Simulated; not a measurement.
## TaTe4 at several levels of theory

One geometry, relaxed with PBE, and single points on it; plane waves with PAW potentials, scalar-relativistic unless the row names spin-orbit coupling. No spin polarisation. Meshes are on the primitive cell of 10 atoms. Gaps are the least over mesh and band path; pressure is positive in compression. Smearing is Gaussian, 0.10 eV.

Space group P4/mcc (No. 124). a = 6.642 Å, b = 6.642 Å, c = 6.923 Å, α = 90.00°, β = 90.00°, γ = 90.00°
```tsv
atom	site	symmetry	x	y	z
Ta	2a	422	0.0000	0.0000	0.7500
Te	8m	m..	0.1398	0.3211	0.5000
```

```tsv
level	cutoff (eV)	k mesh	gap (eV)	pressure (GPa)	rough cost with bands (core-min)
PBE	420	6×6×6	0	0.0	6
```

Problem. What do r2SCAN, LDA give on the same cell?

Solution.
```json
{"level": "r2SCAN", "cutoff (eV)": "500", "k mesh": "6×6×6", "gap (eV)": "0", "pressure (GPa)": "-0.7", "rough cost with bands (core-min)": "10"}
{"level": "LDA", "cutoff (eV)": "420", "k mesh": "6×6×6", "gap (eV)": "0", "pressure (GPa)": "-4.4", "rough cost with bands (core-min)": "6"}
```

Spin-orbit coupling is left out except in a row that names it, which matters for the bands of heavy elements.

Hardware for the timed runs behind this: 2 threads of Arm Neoverse V2. The hosts were shared, and the program was a development build.
